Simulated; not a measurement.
# TiAs (P6_3/mmc): notebook

Runs on TiAs. Level: PBEsol+U. Tasks: band structure.

Program: an electronic-structure code. These are calculated values, not measurements. Logs are shortened: lines on timing, memory, paths and dates and some standing lists are left out, and cuts for length are marked.

### Step 1. Starting point

Symmetry: P6_3/mmc, No. 194, hexagonal system. The conventional cell has a = 3.680 Å, b = 3.680 Å, c = 6.024 Å, α = 90.00°, β = 90.00°, γ = 120.00°. As (site symmetry -6m2) has 6 Ti at 2.60 Å as nearest neighbours. Ti (site symmetry -3m) is surrounded by 6 As at 2.60 Å.

The cell is a database's computed one.

### Step 2. Band structure, PBEsol+U

input.yaml

```yaml
crystal:
  lattice:
    - [3.6801875022, 0.0, 0.0]
    - [-1.8400937511, 3.1871358676, 0.0]
    - [0.0, 0.0, 6.02366704]
  atoms:
    - { symbol: As, position: [0.3333333333, 0.6666666667, 0.25] }
    - { symbol: As, position: [0.6666666667, 0.3333333333, 0.75] }
    - { symbol: Ti, position: [0.0, 0.0, 0.0] }
    - { symbol: Ti, position: [0.0, 0.0, 0.5] }
hamiltonian:
  xc: pbesol
  pseudopotentials: { kind: paw }
  hubbard: { sites: [{ species: Ti, l: d, u_eff: 3.0 }] }
kpoints:
  mp_grid: { grid: [8, 8, 5] }
  band_path:
    path:
      - [[0.0, 0.0, 0.0], [0.5, 0.0, 0.0], [0.3333333333, 0.3333333333, 0.0], [0.0, 0.0, 0.0], [0.0, 0.0, 0.5], [0.5, 0.0, 0.5], [0.3333333333, 0.3333333333, 0.5], [0.0, 0.0, 0.5]]
      - [[0.5, 0.0, 0.5], [0.5, 0.0, 0.0]]
      - [[0.3333333333, 0.3333333333, 0.0], [0.3333333333, 0.3333333333, 0.5]]
    npoints: 14
scf:
  occupations: { method: fermi_dirac, width: 0.05 }
  n_extra_bands: 10
output:
  forces: true
  stress: true
  eigenvalues: true
  fatbands: false
  write_density: true
  write_potential: true
  elf: true
  volumetric_format: npy
```

Potentials or basis: built-in PAW.

Run with:

```sh
> dft run input.yaml --threads 2 --pin off --max-ram 5632MiB --backend cpu --events-out ev --progress --plain --runs-dir out
```

The program printed:

```text
Warning: RAYON_NUM_THREADS=2 ignored (pool sized by the plan → 2); use --threads N
As: projections on atomic orbitals take those of the free atom [Ar] 3d10 4s2 4p3, of charge +0.00 (hamiltonian.pseudopotentials.projection_atoms); the dataset's partial waves leave at most 1.7e-6 of an orbital's norm unspanned inside its sphere
Ti: projections on atomic orbitals take those of the free atom [Ne] 3s2 3p6 3d2 4s2, of charge +0.00 (hamiltonian.pseudopotentials.projection_atoms); the dataset's partial waves leave at most 4.1e-7 of an orbital's norm unspanned inside its sphere
scf.n_extra_bands = 10 over 27 filled bands (N_el = 54.0): the run solves 37 bands
Engine: dft, aarch64-unknown-linux-gnu
Pseudopotentials: kind: paw
Pseudopotential: As, paw, valence charge 15, recommended cutoff 420 eV (normal), As.paw
Pseudopotential: Ti, paw, valence charge 12, recommended cutoff 420 eV (normal), Ti.paw
Functional definition: PBEsol
  exchange = pbesol_x
  correlation = pbesol_c
Crystal: 4 atoms, lattice volume = 70.653 Å³
Basis set: ecut = 420 eV, 1389 PW (Γ), exchange–correlation on 50×50×90 points (8 copies of the dense FFT grid, shifted against one another)
Bands: 37, of which v1, the nominal top of the filled ones, is band 27 counted from 1 (26 counted from 0)
Symmetry: 24 space group operations
Space group: P63/mmc (ITA 194), of the structure as read, at distance tolerance 4.1e-5 Å
k-points: 30 of 320
Non-local potential: As, projectors of the file, l = 0: 2, l = 1: 2, l = 2: 3, l = 3: 1
Non-local potential: Ti, projectors of the file, l = 0: 3, l = 1: 2, l = 2: 3, l = 3: 1
PAW form: soft (Blöchl's): semilocal exchange-correlation on the pseudo side does not see the compensation charge
PAW frozen core: As, regenerated for the run's functional, and the local potential with it (the file was generated under x = pbe(κ = 0.804, μ = 0.2195149727645171), c = pbe(β = 0.06672455060314922))
PAW frozen core: Ti, regenerated for the run's functional, and the local potential with it (the file was generated under x = pbe(κ = 0.804, μ = 0.2195149727645171), c = pbe(β = 0.06672455060314922))
PAW one-centre angular grid: As, 590 points (default); XC on 64 Gauss nodes
PAW one-centre angular grid: Ti, 590 points (default); XC on 64 Gauss nodes
Initial density: superposition of atomic densities (chi_scale 0.1, normalization cell, long waves of neutral atoms under a Hubbard term (reshape's long-wave potential 0.00 eV rms, cloud 2.79 Å wide))
Initial wavefunctions: pseudopotential atomic-orbital guess
Functional: x = pbesol(κ = 0.804, μ = 0.12345679012345678), c = pbesol(β = 0.046)
iter 1 solved again at ethr=1.83e-3 eV; its pass at ethr=3.10e-3 eV (dr2=9.88e-1 eV) is discarded
SCF iter   1: F=—  HF=-14571.626155 eV  |F-HF|=—  |Δ(HF+E_count)|=         —  Δρ=3.86e-2  dr2=9.94e-1  ethr=1.83e-3  ⟨swp⟩=1.3  Hψ=5261  notcnv=0
preconditioner: auto → Kerker (q_TF=auto, 2.609 Å⁻¹)  [metal: Δε(μ)=0.026 eV  Ē_g=7.184 eV  σ=0.050 eV  W_gap=0.13  n_scr=22 (ndim 8)  ℏωp=18.7 eV  f_vac=0.000  D(μ)=4.38/eV (n_scr^D=36)]
SCF iter   2: F=—  HF=-14571.697902 eV  |F-HF|=—  |Δ(HF+E_count)|=   7.17e-2  Δρ=2.56e-2  dr2=4.89e-1  ethr=1.83e-3  ⟨swp⟩=2.0  Hψ=1386  notcnv=0
SCF iter   3: F=—  HF=-14571.667777 eV  |F-HF|=—  |Δ(HF+E_count)|=   3.01e-2  Δρ=7.03e-3  dr2=3.07e-2  ethr=9.05e-4  ⟨swp⟩=2.5  Hψ=1765  notcnv=0
SCF iter   4: F=—  HF=-14571.661673 eV  |F-HF|=—  |Δ(HF+E_count)|=   6.10e-3  Δρ=2.86e-3  dr2=6.33e-3  ethr=5.69e-5  ⟨swp⟩=2.0  Hψ=2299  notcnv=0  defer=29
SCF iter   5: F=—  HF=-14571.662883 eV  |F-HF|=—  |Δ(HF+E_count)|=   1.21e-3  Δρ=9.67e-4  dr2=9.17e-4  ethr=1.17e-5  ⟨swp⟩=2.1  Hψ=1510  notcnv=0  defer=29
SCF iter   6: F=—  HF=-14571.662814 eV  |F-HF|=—  |Δ(HF+E_count)|=   6.96e-5  Δρ=5.13e-4  dr2=2.24e-4  ethr=1.70e-6  ⟨swp⟩=2.0  Hψ=1840  notcnv=0  defer=29
SCF iter   7: F=—  HF=-14571.662725 eV  |F-HF|=—  |Δ(HF+E_count)|=   8.85e-5  Δρ=1.59e-4  dr2=2.71e-5  ethr=4.16e-7  ⟨swp⟩=2.0  Hψ=1834  notcnv=0  defer=29
SCF iter   8: F=—  HF=-14571.662730 eV  |F-HF|=—  |Δ(HF+E_count)|=   4.97e-6  Δρ=5.99e-5  dr2=2.62e-6  ethr=5.03e-8  ⟨swp⟩=2.9  Hψ=1922  notcnv=0  defer=29
SCF iter   9: F=-14571.662730 eV  HF=-14571.662730 eV  |F-HF|=5.95e-9  |Δ(HF+E_count)|=   5.92e-8  Δρ=9.85e-6  dr2=7.63e-8  ethr=1.85e-10  ⟨swp⟩=8.4  Hψ=6415  notcnv=0
SCF 1 converged in 9 iterations: F = -14571.662730 eV  dr2 = 7.63e-8
NSCF: frozen V_eff on 129 k-points
SCF converged after 9 iterations
Free energy (F): -14571.662730 eV
Harris-Foulkes:  -14571.662730 eV  (|F-HF|=5.95e-9)
Internal energy: -14571.635236 eV  (E = F + TS)
E sigma→0 (E₀):  -14571.648983 eV
Entropy (-TS):   -0.027495 eV (-6.874 meV/atom)
Fermi energy:    13.663352 eV
--- Per-component energies (eV) ---
  E_band       = -706.195306
  E_kinetic    = 753.695651
  E_local      = -4723.061323  (includes V_loc(G=0)·N_el)
  E_nonlocal   = -1318.982363
  E_hartree    = 2431.367911
  E_xc         = -353.848641
  E_vxc        = -405.643647  (∫ρ·V_xc dr)
  E_hubbard    = 5.809401  (on-site DFT+U / exact-exchange correction)
  E_vhub       = 3.100929  (the Hubbard potential's part of the band-sum identity)
  E_paw        = -5630.625018  (= ΣΔE_a)
  E_vpaw       = 121.967406  (= ΣTr[D̂ρ^β])
  E_aug_tail   = 0.000248  (compensation charges beyond the density's cutoff)
  E_ewald      = -5738.202728
  E_core_change = 2.211626  (= ΣΔE_core)
  E_smearing   = -0.027495  (= −TS)
  E_closure    = -0.000000  (closes the sum)
  Σ components = -14571.662730   (vs F -14571.662730, Δ=0.00e0)
--- Forces (eV/Å), atoms counted from 1 ---
  atom   1  As     0.00000000    -0.00000000     0.00000000
  atom   2  As     0.00000000     0.00000000     0.00000000
  atom   3  Ti     0.00000000     0.00000000     0.00000000
  atom   4  Ti     0.00000000    -0.00000000     0.00000000
  max |Σ_I F_I| component: 7.89e-31 eV/Å
--- Stress (GPa, compression-positive) ---
        0.321482       0.000000       0.000000
        0.000000       0.321482       0.000000
        0.000000       0.000000      -1.617161
  P = ⅓ Tr σ = -0.3247 GPa (-3.247 kbar)
--- Band table (eV; the first three rows and the last of 30) ---
  k-point 0: bands = ["-44.3099", "-44.2813", "-21.9147", "-21.9147", "-21.8999", "-21.8999", "-21.8927", "-21.8927", "-21.8906", "-21.8885", "-21.8742", "-21.8742", "-20.7436", "-20.7436", "-20.7145", "-20.7145", "-20.5598", "-20.2856", "0.4772", "2.6164", "7.2493", "10.5616", "10.5616", "11.8880", "13.5253", "13.5253", "13.6641", "13.6641", "14.0887", "14.1295", "14.1295", "15.2327", "15.2327", "16.2315", "17.4521", "18.5792", "18.5792"]
  k-point 1: bands = ["-44.3073", "-44.2842", "-21.9141", "-21.9141", "-21.9039", "-21.9039", "-21.8904", "-21.8886", "-21.8883", "-21.8883", "-21.8751", "-21.8751", "-20.7408", "-20.7408", "-20.7173", "-20.7173", "-20.5340", "-20.3122", "0.6200", "2.2950", "7.7842", "10.7048", "10.7048", "11.6306", "12.7095", "12.7095", "13.7676", "13.7676", "13.7793", "14.6785", "14.6785", "15.4536", "15.4536", "15.6203", "17.9961", "18.3235", "18.3235"]
  k-point 2: bands = ["-44.3003", "-44.2915", "-21.9123", "-21.9123", "-21.9089", "-21.9089", "-21.8897", "-21.8891", "-21.8823", "-21.8823", "-21.8778", "-21.8778", "-20.7336", "-20.7336", "-20.7245", "-20.7245", "-20.4661", "-20.3814", "1.0300", "1.6426", "9.0465", "10.5321", "11.1278", "11.1278", "11.8107", "11.8107", "13.9067", "14.0554", "14.0554", "14.4457", "14.4457", "14.6614", "16.5215", "16.5215", "17.5896", "17.5896", "18.9282"]
  k-point 29: bands = ["-44.2954", "-44.2871", "-21.9194", "-21.9171", "-21.9085", "-21.9066", "-21.8853", "-21.8851", "-21.8795", "-21.8754", "-21.8739", "-21.8731", "-20.7966", "-20.7847", "-20.7689", "-20.7559", "-20.4373", "-20.3558", "2.7253", "2.7423", "8.4092", "8.6173", "9.4697", "10.0051", "10.6954", "10.7145", "13.7111", "14.0055", "14.3153", "14.5388", "14.9522", "15.0889", "15.4966", "15.7835", "17.6907", "17.8485", "19.3632"]
Occupation matrices written to <dir>
```

Run time: 9.3 s. Hardware: 2 threads of Arm Neoverse V1, shared host; peak memory 0.58 GiB.

Results:

```
Free energy            : -14571.6627 eV
Pressure               : -0.3 GPa
Band gap on the k mesh : none (metal or under the smearing width)
```

Stress tensor (GPa, compression positive):
```
 0.32  0.00  0.00
 0.00  0.32  0.00
 0.00  0.00 -1.62
```

Levels at the corners of the path, in eV from the Fermi level:
```tsv
point	band 25	band 26	band 27	band 28	band 29	band 30
Γ	-0.14	-0.14	0.00	0.00	0.43	0.47
M	-3.09	-1.83	-1.69	0.60	0.79	1.08
K	-3.43	-2.70	-0.18	0.85	0.85	1.08
Γ	-0.14	-0.14	0.00	0.00	0.43	0.47
A	-2.22	-2.22	0.57	0.57	0.58	0.58
L	-2.57	-2.57	-0.41	-0.41	1.26	1.26
H	-2.93	-2.93	0.43	0.43	0.48	0.48
A	-2.22	-2.22	0.57	0.57	0.58	0.58
L	-2.57	-2.57	-0.41	-0.41	1.26	1.26
M	-3.09	-1.83	-1.69	0.60	0.79	1.08
K	-3.43	-2.70	-0.18	0.85	0.85	1.08
H	-2.93	-2.93	0.43	0.43	0.48	0.48
```

Eigenvalues of the final occupation matrices:
```csv
site,spin,trace,eigenvalues
site 1,1,1.42,0.17 0.17 0.32 0.32 0.43
site 2,1,1.42,0.17 0.17 0.32 0.32 0.43
```

Caveat: U without spin polarisation on a metal has little footing; the PAW data sets come from PBE, with cores solved anew for the run's functional, which leaves a small shift of forces and pressure; the U is typed as a test and isn't derived for this compound.

### Step 3. Band structure, PBEsol+U

input.yaml, as its differences from that of step 2:

```diff
@@ -13,3 +13,3 @@
   pseudopotentials: { kind: paw }
-  hubbard: { sites: [{ species: Ti, l: d, u_eff: 3.0 }] }
+  hubbard: { sites: [{ species: Ti, l: d, u_eff: 4.0 }] }
 kpoints:
@@ -29,6 +29,2 @@
   eigenvalues: true
-  fatbands: false
-  write_density: true
-  write_potential: true
-  elf: true
-  volumetric_format: npy
+  fatbands: true
```

Potentials or basis: built-in PAW.

Run with:

```sh
> dft run input.yaml --threads 2 --pin off --max-ram 5632MiB --backend cpu --events-out ev --progress --plain --runs-dir out
```

The program printed:

```text
Warning: RAYON_NUM_THREADS=2 ignored (pool sized by the plan → 2); use --threads N
As: projections on atomic orbitals take those of the free atom [Ar] 3d10 4s2 4p3, of charge +0.00 (hamiltonian.pseudopotentials.projection_atoms); the dataset's partial waves leave at most 1.7e-6 of an orbital's norm unspanned inside its sphere
Ti: projections on atomic orbitals take those of the free atom [Ne] 3s2 3p6 3d2 4s2, of charge +0.00 (hamiltonian.pseudopotentials.projection_atoms); the dataset's partial waves leave at most 4.1e-7 of an orbital's norm unspanned inside its sphere
scf.n_extra_bands = 10 over 27 filled bands (N_el = 54.0): the run solves 37 bands
[... 7 set-up lines as earlier in the session ...]
Crystal: 4 atoms, lattice volume = 70.653 Å³
Basis set: ecut = 420 eV, 1389 PW (Γ), exchange–correlation on 50×50×90 points (8 copies of the dense FFT grid, shifted against one another)
Bands: 37, of which v1, the nominal top of the filled ones, is band 27 counted from 1 (26 counted from 0)
[... 2 set-up lines as earlier in the session ...]
k-points: 30 of 320
[... 10 set-up lines as earlier in the session ...]
iter 1 solved again at ethr=1.83e-3 eV; its pass at ethr=3.10e-3 eV (dr2=9.88e-1 eV) is discarded
SCF iter   1: F=—  HF=-14569.550752 eV  |F-HF|=—  |Δ(HF+E_count)|=         —  Δρ=4.02e-2  dr2=9.93e-1  ethr=1.83e-3  ⟨swp⟩=1.3  Hψ=5231  notcnv=0
preconditioner: auto → Kerker (q_TF=auto, 2.609 Å⁻¹)  [metal: Δε(μ)=0.018 eV  Ē_g=7.301 eV  σ=0.050 eV  W_gap=0.09  n_scr=22 (ndim 8)  ℏωp=18.7 eV  f_vac=0.000  D(μ)=4.31/eV (n_scr^D=36)]
SCF iter   2: F=—  HF=-14569.685216 eV  |F-HF|=—  |Δ(HF+E_count)|=   1.34e-1  Δρ=2.65e-2  dr2=4.96e-1  ethr=1.83e-3  ⟨swp⟩=2.0  Hψ=1439  notcnv=0
SCF iter   3: F=—  HF=-14569.763006 eV  |F-HF|=—  |Δ(HF+E_count)|=   7.78e-2  Δρ=1.13e-2  dr2=7.64e-2  ethr=9.18e-4  ⟨swp⟩=2.5  Hψ=1844  notcnv=0  defer=20
SCF iter   4: F=—  HF=-14569.762397 eV  |F-HF|=—  |Δ(HF+E_count)|=   6.09e-4  Δρ=3.97e-3  dr2=9.46e-3  ethr=1.41e-4  ⟨swp⟩=2.0  Hψ=1866  notcnv=0  defer=33
SCF iter   5: F=—  HF=-14569.769147 eV  |F-HF|=—  |Δ(HF+E_count)|=   6.75e-3  Δρ=1.61e-3  dr2=2.32e-3  ethr=1.75e-5  ⟨swp⟩=2.0  Hψ=1855  notcnv=0  defer=33
SCF iter   6: F=—  HF=-14569.768488 eV  |F-HF|=—  |Δ(HF+E_count)|=   6.59e-4  Δρ=5.91e-4  dr2=2.49e-4  ethr=4.30e-6  ⟨swp⟩=2.0  Hψ=1828  notcnv=0  defer=33
SCF iter   7: F=—  HF=-14569.768459 eV  |F-HF|=—  |Δ(HF+E_count)|=   2.90e-5  Δρ=3.26e-4  dr2=9.89e-5  ethr=4.62e-7  ⟨swp⟩=2.0  Hψ=1417  notcnv=0  defer=33
SCF iter   8: F=—  HF=-14569.768444 eV  |F-HF|=—  |Δ(HF+E_count)|=   1.47e-5  Δρ=6.16e-5  dr2=3.15e-6  ethr=1.83e-7  ⟨swp⟩=2.5  Hψ=1659  notcnv=0  defer=33
SCF iter   9: F=—  HF=-14569.768445 eV  |F-HF|=—  |Δ(HF+E_count)|=   1.66e-7  Δρ=1.59e-5  dr2=2.26e-7  ethr=5.84e-9  ⟨swp⟩=2.6  Hψ=1335  notcnv=0  defer=33
SCF iter  10: F=-14569.768445 eV  HF=-14569.768445 eV  |F-HF|=2.67e-9  |Δ(HF+E_count)|=   3.15e-8  Δρ=4.44e-6  dr2=1.21e-8  ethr=1.85e-10  ⟨swp⟩=7.9  Hψ=3673  notcnv=0
SCF 1 converged in 10 iterations: F = -14569.768445 eV  dr2 = 1.21e-8
NSCF: frozen V_eff on 129 k-points
SCF converged after 10 iterations
Free energy (F): -14569.768445 eV
Harris-Foulkes:  -14569.768445 eV  (|F-HF|=2.67e-9)
Internal energy: -14569.751934 eV  (E = F + TS)
E sigma→0 (E₀):  -14569.760189 eV
Entropy (-TS):   -0.016511 eV (-4.128 meV/atom)
Fermi energy:    13.803890 eV
--- Per-component energies (eV) ---
  E_band       = -704.667985
  E_kinetic    = 753.938302
  E_local      = -4723.165504  (includes V_loc(G=0)·N_el)
  E_nonlocal   = -1319.443065
  E_hartree    = 2431.805156
  E_xc         = -354.105901
  E_vxc        = -405.959606  (∫ρ·V_xc dr)
  E_hubbard    = 7.390357  (on-site DFT+U / exact-exchange correction)
  E_vhub       = 3.617947  (the Hubbard potential's part of the band-sum identity)
  E_paw        = -5630.180424  (= ΣΔE_a)
  E_vpaw       = 122.736757  (= ΣTr[D̂ρ^β])
  E_aug_tail   = 0.000247  (compensation charges beyond the density's cutoff)
  E_ewald      = -5738.202728
  E_core_change = 2.211626  (= ΣΔE_core)
  E_smearing   = -0.016511  (= −TS)
  E_closure    = 0.000000  (closes the sum)
  Σ components = -14569.768445   (vs F -14569.768445, Δ=0.00e0)
--- Forces (eV/Å), atoms counted from 1 ---
  atom   1  As     0.00000000    -0.00000000     0.00000000
  atom   2  As     0.00000000     0.00000000     0.00000000
  atom   3  Ti     0.00000000    -0.00000000    -0.00000000
  atom   4  Ti     0.00000000    -0.00000000     0.00000000
  max |Σ_I F_I| component: 1.16e-18 eV/Å
--- Stress (GPa, compression-positive) ---
        2.980181       0.000000       0.000000
       -0.000000       2.980181       0.000000
        0.000000       0.000000      -1.419826
  P = ⅓ Tr σ = 1.5135 GPa (15.135 kbar)
--- Band table (eV; the first three rows and the last of 30) ---
  k-point 0: bands = ["-44.4261", "-44.3984", "-21.8075", "-21.8075", "-21.7873", "-21.7873", "-21.7838", "-21.7838", "-21.7794", "-21.7769", "-21.7594", "-21.7594", "-20.8883", "-20.8883", "-20.8600", "-20.8600", "-20.5848", "-20.3126", "0.5163", "2.6711", "7.2372", "10.6579", "10.6579", "11.7433", "13.6807", "13.6807", "14.0336", "14.0336", "14.1323", "14.1751", "14.1751", "15.5516", "15.5516", "16.0816", "17.4724", "18.6202", "18.6202"]
  k-point 1: bands = ["-44.4235", "-44.4011", "-21.8068", "-21.8068", "-21.7938", "-21.7938", "-21.7791", "-21.7771", "-21.7769", "-21.7769", "-21.7605", "-21.7605", "-20.8856", "-20.8856", "-20.8627", "-20.8627", "-20.5593", "-20.3391", "0.6596", "2.3455", "7.7738", "10.8008", "10.8008", "11.5226", "12.8123", "12.8123", "13.7814", "14.1367", "14.1367", "14.9357", "14.9357", "15.4958", "15.6120", "15.6120", "17.9970", "18.3674", "18.3674"]
  k-point 2: bands = ["-44.4167", "-44.4081", "-21.8044", "-21.8044", "-21.8001", "-21.8001", "-21.7784", "-21.7776", "-21.7694", "-21.7694", "-21.7638", "-21.7638", "-20.8785", "-20.8785", "-20.8698", "-20.8698", "-20.4921", "-20.4080", "1.0714", "1.6874", "9.0332", "10.4952", "11.2234", "11.2234", "11.9069", "11.9069", "13.8307", "14.4229", "14.4229", "14.5539", "14.8071", "14.8071", "16.5800", "16.5800", "17.6397", "17.6397", "18.9286"]
  k-point 29: bands = ["-44.4118", "-44.4036", "-21.8130", "-21.8100", "-21.7974", "-21.7952", "-21.7737", "-21.7734", "-21.7658", "-21.7613", "-21.7600", "-21.7590", "-20.9451", "-20.9336", "-20.9132", "-20.9003", "-20.4618", "-20.3810", "2.7964", "2.8179", "8.4714", "8.6918", "9.5102", "10.0470", "10.7747", "10.7947", "13.6776", "14.0973", "14.5344", "14.6539", "15.0925", "15.1722", "15.7570", "15.9727", "17.7845", "17.9126", "19.3838"]
Occupation matrices written to <dir>
```

It took 12 s on 2 threads of Arm Neoverse V1, shared host; peak memory 0.54 GiB.

Results:

- Free energy: -14569.7684 eV
- Pressure: 1.5 GPa
- Band gap on the k mesh: none (metal or under the smearing width)

Levels at the corners of the path, in eV from the Fermi level:
| point | band 24 | band 25 | band 26 | band 27 | band 28 | band 29 | band 30 | band 31 |
| --- | --- | --- | --- | --- | --- | --- | --- | --- |
| Γ | -2.06 | -0.12 | -0.12 | 0.23 | 0.23 | 0.33 | 0.37 | 0.37 |
| M | -3.59 | -3.10 | -1.94 | -1.80 | 0.64 | 0.75 | 1.04 | 1.31 |
| K | -3.51 | -3.51 | -2.80 | -0.46 | 0.86 | 0.91 | 0.91 | 1.21 |
| Γ | -2.06 | -0.12 | -0.12 | 0.23 | 0.23 | 0.33 | 0.37 | 0.37 |
| A | -2.27 | -2.27 | -2.27 | 0.34 | 0.34 | 0.81 | 0.81 | 0.81 |
| L | -3.02 | -2.61 | -2.61 | -0.47 | -0.47 | 1.29 | 1.29 | 1.35 |
| H | -4.38 | -2.99 | -2.99 | 0.19 | 0.19 | 0.64 | 0.64 | 1.41 |
| A | -2.27 | -2.27 | -2.27 | 0.34 | 0.34 | 0.81 | 0.81 | 0.81 |
| L | -3.02 | -2.61 | -2.61 | -0.47 | -0.47 | 1.29 | 1.29 | 1.35 |
| M | -3.59 | -3.10 | -1.94 | -1.80 | 0.64 | 0.75 | 1.04 | 1.31 |
| K | -3.51 | -3.51 | -2.80 | -0.46 | 0.86 | 0.91 | 0.91 | 1.21 |
| H | -4.38 | -2.99 | -2.99 | 0.19 | 0.19 | 0.64 | 0.64 | 1.41 |

Eigenvalues of the final occupation matrices:
```
  site  spin  trace               eigenvalues
site 1     1   1.40  0.14 0.14 0.32 0.32 0.48
site 2     1   1.40  0.14 0.14 0.32 0.32 0.48
```

Caveat: U without spin polarisation on a metal has little footing; the PAW data sets come from PBE, with cores solved anew for the run's functional, which leaves a small shift of forces and pressure; the U is typed as a test and isn't derived for this compound.
